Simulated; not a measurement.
# Searching the electronic states of MnPt, part 2 of 2

Wanted: the lowest electronic state of MnPt in this cell. One SCF may end in a higher state, so several starts are tried. We look at MnPt: its deposited structure (space group P4/mmm, primitive cell doubled), with 4 atoms per cell. Source: COD entry 1523307, which need not be the ambient phase.

DFT PBE, PAW, plane waves, scalar-relativistic. The steps go on from the part before.

## Step 6: Parallel moments scaled by 0.03, plain SCF

Input file input.yaml:

```yaml
crystal:
  lattice:
    - [-2.83, 0.0, 0.0]
    - [0.0, -2.83, -3.66]
    - [0.0, -2.83, 3.66]
  atoms:
    - { symbol: Pt, position: [0.5, 0.0, 0.5] }
    - { symbol: Pt, position: [0.5, 0.5, 0.0] }
    - { symbol: Mn, position: [0.0, 0.0, 0.0], spin: 0.14 }
    - { symbol: Mn, position: [0.0, 0.5, 0.5], spin: 0.14 }
magnetization:
  spin_polarized: true
hamiltonian:
  xc: pbe
  pseudopotentials: { kind: paw }
basis:
  ecutwfc: 420
kpoints:
  mp_grid: { grid: [11, 7, 7] }
scf:
  occupations: { method: gaussian, width: 0.05 }
  lower_state_search: "off"
output:
  forces: true
  stress: true
```

Log, cut to the lines that bear on the results:

```text
[... 22 lines as in an earlier run ...]
Starting moments: Σ|m| = 0.28 μB on 2 of 4 sites
[... 2 lines as in an earlier run ...]
SCF iter   1: F=—  HF=-32849.139525 eV  |F-HF|=—  |Δ(HF+E_count)|=         —  Δρ=1.43e-1 (↑1.42e-1 ↓1.43e-1)  dr2=7.77e1  dr2_m=5.64e-4  M=0.251 μB ∫|m|=0.262 μB  β_m=0.30  ethr=3.10e-3  ⟨swp⟩=4.2  Hψ=22835  notcnv=0
[...]
[... 1 line as in an earlier run ...]
[...]
spin-set hold released at iteration 18 (site moments' squared step at or under half its running peak, from the soft ceiling on): the magnetisation degrees of freedom join the quasi-Newton model from the next iteration; the mixer history was flushed
[...]
SCF iter  27: F=-32844.928178 eV  HF=-32844.928178 eV  |F-HF|=7.93e-10  |Δ(HF+E_count)|=   6.85e-9  Δρ=1.31e-6 (↑1.31e-6 ↓9.14e-7)  dr2=2.50e-9  dr2_m=1.44e-10  M=8.382 μB ∫|m|=8.569 μB  ethr=8.60e-11  ⟨swp⟩=2.0  Hψ=22562  notcnv=0
[...]
SCF converged after 27 iterations
an eigenvalue changed by more than its tolerance at an iteration that met the thresholds in force, so the SCF went on 1 time: the last check found none over its tolerance
Magnetization: 8.3816 μB (37.1908 up, 28.8092 down)
Absolute magnetization: 8.5707 μB (∫|ρ↑−ρ↓|, with the PAW one-centre terms)
Spin contamination: 0.1875 ħ² per cell (⟨S²⟩ above its minimum at these occupations)
Per-site moments (μB) at R_I (Å): [(0.3749383396958442, 1.1185787683205417), (0.3749383396958442, 1.1185787683205417), (3.7383432753037664, 1.1185787683205417), (3.7383432753037664, 1.1185787683205417)]
Free energy (F): -32844.928178 eV
[...]
E sigma→0 (E₀):  -32844.926808 eV
Entropy (-TS):   -0.002740 eV (-0.685 meV/atom)
Fermi energy:    19.419390 eV
[... 26 lines left out: energy terms, forces, stress ...]
```

Run time: 33 s. Hardware: 2 threads of an Arm CPU, shared host; peak memory 0.56 GiB.

This is the state of step 2 again (ferromagnetic), after 27 iterations.

## Step 7: Moments ++ scaled by 0.65, plain SCF

Changes to input.yaml since step 6:

```diff
@@ -8,4 +8,4 @@
     - { symbol: Pt, position: [0.5, 0.5, 0.0] }
-    - { symbol: Mn, position: [0.0, 0.0, 0.0], spin: 0.14 }
-    - { symbol: Mn, position: [0.0, 0.5, 0.5], spin: 0.14 }
+    - { symbol: Mn, position: [0.0, 0.0, 0.0], spin: 2.93 }
+    - { symbol: Mn, position: [0.0, 0.5, 0.5], spin: 2.93 }
 magnetization:
```

Log, cut to the lines that bear on the results:

```text
[... 22 lines as in an earlier run ...]
Starting moments: Σ|m| = 5.86 μB on 2 of 4 sites
[... 2 lines as in an earlier run ...]
SCF iter   1: F=—  HF=-32848.713698 eV  |F-HF|=—  |Δ(HF+E_count)|=         —  Δρ=1.30e-1 (↑1.02e-1 ↓1.30e-1)  dr2=4.98e1  dr2_m=2.61e-1  M=4.610 μB ∫|m|=4.990 μB  β_m=0.30  ethr=3.10e-3  ⟨swp⟩=5.2  Hψ=26317  notcnv=0  defer=58
[...]
[... 1 line as in an earlier run ...]
[...]
spin-set hold released at iteration 5 (the charge has settled, or the pull on large starting moments outlasts its swing): the magnetisation degrees of freedom join the quasi-Newton model from the next iteration; the mixer history was flushed
[...]
SCF iter  13: F=-32844.928178 eV  HF=-32844.928178 eV  |F-HF|=3.00e-8  |Δ(HF+E_count)|=   3.25e-7  Δρ=6.35e-6 (↑6.35e-6 ↓4.43e-6)  dr2=6.62e-8  dr2_m=4.25e-9  M=8.382 μB ∫|m|=8.569 μB  ethr=1.52e-10  ⟨swp⟩=3.0  Hψ=30048  notcnv=0
[...]
SCF converged after 13 iterations
Magnetization: 8.3816 μB (37.1908 up, 28.8092 down)
Absolute magnetization: 8.5707 μB (∫|ρ↑−ρ↓|, with the PAW one-centre terms)
Spin contamination: 0.1875 ħ² per cell (⟨S²⟩ above its minimum at these occupations)
Per-site moments (μB) at R_I (Å): [(0.3749513373016015, 1.1185787683205417), (0.3749513373016015, 1.1185787683205417), (3.738338784178225, 1.1185787683205417), (3.738338784178225, 1.1185787683205417)]
Free energy (F): -32844.928178 eV
[...]
E sigma→0 (E₀):  -32844.926808 eV
Entropy (-TS):   -0.002740 eV (-0.685 meV/atom)
Fermi energy:    19.419416 eV
[... 26 lines left out: energy terms, forces, stress ...]
```

Run time: 17 s. Hardware: 2 threads of an Arm CPU, shared host; peak memory 0.58 GiB.

Nothing new: the 13 iterations lead to the state found in step 2 (ferromagnetic).

## Step 8: A moment on one site alone, plain SCF

Changes to input.yaml since step 7:

```diff
@@ -8,4 +8,4 @@
     - { symbol: Pt, position: [0.5, 0.5, 0.0] }
-    - { symbol: Mn, position: [0.0, 0.0, 0.0], spin: 2.93 }
-    - { symbol: Mn, position: [0.0, 0.5, 0.5], spin: 2.93 }
+    - { symbol: Mn, position: [0.0, 0.0, 0.0] }
+    - { symbol: Mn, position: [0.0, 0.5, 0.5], spin: 4.5 }
 magnetization:
```

Log, cut to the lines that bear on the results:

```text
[... 11 lines as in an earlier run ...]
Bands: 43, of which v1, the nominal top of the filled ones, is band 33 counted from 1 (32 counted from 0)
[... 2 lines as in an earlier run ...]
Magnetic group: BNS 65.481 (UNI 579), of the structure as read, at distance tolerance 3.9e-5 Å
[... 7 lines as in an earlier run ...]
Starting moments: Σ|m| = 4.5 μB on 1 of 4 sites
[... 2 lines as in an earlier run ...]
SCF iter   1: F=—  HF=-32848.547112 eV  |F-HF|=—  |Δ(HF+E_count)|=         —  Δρ=1.41e-1 (↑1.32e-1 ↓1.41e-1)  dr2=6.43e1  dr2_m=8.02e-1  M=3.199 μB ∫|m|=3.706 μB  β_m=0.30  ethr=3.10e-3  ⟨swp⟩=5.1  Hψ=25470  notcnv=0  defer=20
[...]
[... 1 line as in an earlier run ...]
[...]
Magnetization: 4.0019 μB (35.0010 up, 30.9990 down)
Absolute magnetization: 4.9200 μB (∫|ρ↑−ρ↓|, with the PAW one-centre terms)
Spin contamination: 0.8274 ħ² per cell (⟨S²⟩ above its minimum at these occupations)
Per-site moments (μB) at R_I (Å): [(0.16633915100104946, 1.1185787683205417), (0.16633915100104868, 1.1185787683205417), (0.003543722519639531, 1.1185787683205417), (3.6119134054856037, 1.1185787683205417)]
Free energy (F): -32844.100770 eV
[...]
E sigma→0 (E₀):  -32844.097654 eV
Entropy (-TS):   -0.006233 eV (-1.558 meV/atom)
Fermi energy:    19.374364 eV
[...]
--- Forces (eV/Å), atoms counted from 1 ---
  atom   1  Pt     0.00000000     0.00000000     0.00000000
  atom   2  Pt     0.00000000     0.00000000     0.00000000
  atom   3  Mn    -0.00000000     0.00000000     0.00000000
  atom   4  Mn     0.00000000     0.00000000     0.00000000
[...]
--- Stress (GPa, compression-positive) ---
      -10.203962       0.000000       0.000000
        0.000000     -11.072924       0.000000
        0.000000       0.000000      -3.550932
  P = ⅓ Tr σ = -8.2759 GPa (-82.759 kbar)
```

Caution: the run may have ended on a state that is not the lowest.

Wall time 63 s (2 threads of an Arm CPU, shared host); peak memory 0.58 GiB.

Result: magnetic with very unequal moments on like atoms, site moments Mn3 0.00, Mn4 3.61 μB, total 4.00 μB per cell, no gap on the k-mesh. It lies 231 meV/atom above the lowest state so far (step 3). The program's check reads this end as a saddle point, not a minimum.

## Step 9: Parallel moments, spin not held back in the first iterations, no switch to direct minimisation

Changes to input.yaml since step 8:

```diff
@@ -8,3 +8,3 @@
     - { symbol: Pt, position: [0.5, 0.5, 0.0] }
-    - { symbol: Mn, position: [0.0, 0.0, 0.0] }
+    - { symbol: Mn, position: [0.0, 0.0, 0.0], spin: 4.5 }
     - { symbol: Mn, position: [0.0, 0.5, 0.5], spin: 4.5 }
@@ -22,2 +22,4 @@
   lower_state_search: "off"
+  algorithm: density_mixing
+  mixing: { spin_hold: "off" }
 output:
```

Log, cut to the lines that bear on the results:

```text
[... 22 lines as in an earlier run ...]
Starting moments: Σ|m| = 9 μB on 2 of 4 sites
[... 2 lines as in an earlier run ...]
SCF iter   1: F=—  HF=-32847.040883 eV  |F-HF|=—  |Δ(HF+E_count)|=         —  Δρ=1.48e-1 (↑6.63e-2 ↓1.48e-1)  dr2=3.05e1  dr2_m=2.62e0  M=6.717 μB ∫|m|=6.807 μB  β_m=0.30  ethr=3.10e-3  ⟨swp⟩=5.6  Hψ=27830  notcnv=0  defer=49
[...]
[... 1 line as in an earlier run ...]
[...]
SCF iter  11: F=-32844.928178 eV  HF=-32844.928178 eV  |F-HF|=3.05e-9  |Δ(HF+E_count)|=   1.20e-8  Δρ=1.45e-6 (↑1.02e-6 ↓1.45e-6)  dr2=4.46e-9  dr2_m=1.35e-10  M=8.382 μB ∫|m|=8.569 μB  ethr=1.52e-10  ⟨swp⟩=3.1  Hψ=22126  notcnv=0
[...]
SCF converged after 11 iterations
Magnetization: 8.3816 μB (37.1908 up, 28.8092 down)
Absolute magnetization: 8.5707 μB (∫|ρ↑−ρ↓|, with the PAW one-centre terms)
Spin contamination: 0.1875 ħ² per cell (⟨S²⟩ above its minimum at these occupations)
Per-site moments (μB) at R_I (Å): [(0.3749394291735234, 1.1185787683205417), (0.3749394291735234, 1.1185787683205417), (3.7383462037443618, 1.1185787683205417), (3.7383462037443618, 1.1185787683205417)]
Free energy (F): -32844.928178 eV
[...]
E sigma→0 (E₀):  -32844.926808 eV
Entropy (-TS):   -0.002740 eV (-0.685 meV/atom)
Fermi energy:    19.419392 eV
[... 26 lines left out: energy terms, forces, stress ...]
```

It took 14 s on 2 threads of an Arm CPU, shared host; peak memory 0.57 GiB.

Nothing new: the 11 iterations lead to the state found in step 2 (ferromagnetic).

## Step 10: The runs side by side

```csv
step,iterations,state,moments of Pt1 Pt2 Mn3 Mn4 (μB),total (μB),gap (eV),pressure (GPa),above lowest (meV/atom)
2,10,2,0.37 0.37 3.74 3.74,8.38,none,4.4,24.4
3,11,1,0.00 0.00 3.71 -3.71,0.00,none,2.8,0.0
4,7,4,0.00 0.00 0.00 0.00,0.00,none,-20.6,490
5,16,2,0.37 0.37 3.74 3.74,8.38,none,4.4,24.4
6,27,2,0.37 0.37 3.74 3.74,8.38,none,4.4,24.4
7,13,2,0.37 0.37 3.74 3.74,8.38,none,4.4,24.4
8,54,3,0.17 0.17 0.00 3.61,4.00,none,-8.3,231
9,11,2,0.37 0.37 3.74 3.74,8.38,none,4.4,24.4
```

States are numbered from the lowest. Starts by step: 2 parallel moments, plain SCF; 3 opposed moments +-, plain SCF; 4 no spin polarisation; 5 spin on, no moments given (the program may seed its own), plain SCF; 6 parallel moments scaled by 0.03, plain SCF; 7 moments ++ scaled by 0.65, plain SCF; 8 a moment on one site alone, plain SCF; 9 parallel moments, spin not held back in the first iterations, no switch to direct minimisation.

The 8 runs of this session took 3 min in all, from 4.6 s to 63 s each.

Decimal logarithm of the largest residual (eV) by iteration, counted through all cycles of a run (7 of the 8 runs):

```csv
iteration,step 2,step 3,step 4,step 5,step 6,step 7,step 8
1,1.4,1.4,-1.5,2.7,1.9,1.7,1.8
2,0.1,0.1,-2.1,2.0,1.4,0.7,1.8
3,-0.4,-0.4,-3.0,0.9,0.2,-0.2,1.0
4,-0.8,-1.0,-4.3,1.7,-0.7,-0.1,-0.2
5,-1.8,-2.1,-5.6,1.5,-0.9,-0.2,-0.4
6,-1.6,-2.8,-6.3,0.1,-0.6,-0.4,-0.4
11,-,-8.8,-,-4.9,-1.0,-4.8,-0.3
15,-,-,-,-5.9,-0.6,-,-0.4
20,-,-,-,-,-1.7,-,-0.7
25,-,-,-,-,-6.1,-,-1.2
30,-,-,-,-,-,-,-1.5
35,-,-,-,-,-,-,-1.9
40,-,-,-,-,-,-,-2.1
44,-,-,-,-,-,-,-2.7
49,-,-,-,-,-,-,-5.0
54,-,-,-,-,-,-,-7.9
```

## Step 11: Outcome

The summary covers parts 1 to 2.

| quantity | value |
| --- | --- |
| distinct states | 4 from 8 converged runs |
| lowest state from plain starts | antiferromagnetic |
| its moments | Mn3 3.71, Mn4 -3.71 μB |
| total moment | 0.00 μB per cell |
| gap on the k-mesh | none |
| pressure | 2.8 GPa |
| largest force | 0.000 eV/Å |
| next state | ferromagnetic, 24.4 meV/atom higher |
| highest state | non-magnetic (no spin polarisation), 490 meV/atom higher |

What this shows: Distinct end states: 4, from 8 converged runs. Switching spin polarisation off costs 490 meV/atom in free energy, smearing entropy included. The best ferromagnetic state lies 24.4 meV/atom above the best antiferromagnetic one. A lower state than any found can't be excluded. State 3 reads as a saddle point, which a small push may leave.
